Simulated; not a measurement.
NiI2:

```xyz
3
Lattice="1.9460 1.1235 6.5447 -1.9460 1.1235 6.5447 0.0000 -2.2470 6.5447" Properties=species:S:1:pos:R:3 pbc="T T T"
I     0.0000    0.0000   14.7255
I     0.0000    0.0000    4.9085
Ni    0.0000    0.0000    0.0000
```

Base run:

| Property | Result |
| --- | --- |
| Program | unnamed code |
| Functional | PBEsol |
| Potentials or basis | all-electron LAPW, scalar-relativistic |
| Cutoff | 224 eV |
| Density cutoff | 895 eV |
| Basis error allowed | 0.002 eV/atom |
| k mesh | 8 × 8 × 8 |
| Occupations | fermi-dirac, width 0.05 eV |
| Spin | collinear spin, ferromagnetic start |
| Starting moments | [0.0, 0.0, 1.0] μB |
| Hubbard terms | Ni d U = 4 eV |

Its results: band gap on the k mesh 0.53 eV, indirect (least direct gap 0.92 eV); pressure -1.9 GPa; net moment 2.00 μB per cell; site moments I +0.22; Ni +1.41 μB; largest force 0.811 eV/Å.

Q: After a change of settings the same cell gave: band gap on the k mesh 0.21 eV, indirect (least direct gap 0.61 eV); pressure -2.6 GPa; net moment 1.99 μB per cell; site moments I +0.25; Ni +1.33 μB; largest force 0.920 eV/Å. Which change was it?
A. hubbard terms from Ni d U = 4 eV to Ni d U = 8 eV
B. hubbard terms from Ni d U = 4 eV to none
C. hubbard terms from Ni d U = 4 eV to Ni d U = 2 eV

A: C.

Caveats: the magnetic state may not be the lowest; U is the effective U less J, on atomic orbitals that reach past the spheres; spin-orbit coupling is left out, which moves the levels of the heavy elements.

Not every run made on this cell is shown here.

Run times: 5 timed runs behind this (inputs of 3 atoms) took 34 s to 1.7 min of wall time each (median 44 s), on 4 threads of Arm Neoverse V1. Launch command: `dft run input.yaml --threads 4 --pin off --max-ram 12288MiB --backend cpu --events-out ev --progress --plain --runs-dir out`. The hosts were shared, so the times are rough. The program was a development build.
